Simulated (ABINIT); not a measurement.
The system is LuN.

```
Lu N
1.0
     0.00000    2.38300    2.38300
     2.38300    0.00000    2.38300
     2.38300    2.38300    0.00000
Lu N
1 1
Cartesian
  0.0000 0.0000 0.0000
  2.3830 2.3830 2.3830
```

Program: ABINIT 10.8.3 (patched build). Alike in all runs: task single point; potentials or basis JTH PAW PBE v2.0; no spin polarisation; cell as given; k mesh 10 × 10 × 10; cutoff (eV) 844; smearing fermi-dirac 0.05 eV.

Problem. Order these runs on this cell by their pressure, lowest first.
A. level PBE
B. level WC
C. level BLYP
D. level LDA
E. level revPBE

Solution. D (-9.0 GPa), B (-3.5 GPa), A (2.5 GPa), E (5.5 GPa), C (8.4 GPa).

Caveats: the PAW data sets were made with another functional, which shifts forces and pressure a little (some runs).

Run times: 5 timed runs behind this (inputs of 2 atoms) needed 1.9 to 3.2 min of wall time each (median 2.6 min), on one thread of Intel Xeon Platinum 8488C (Sapphire Rapids). The hosts were shared, so the times are rough.
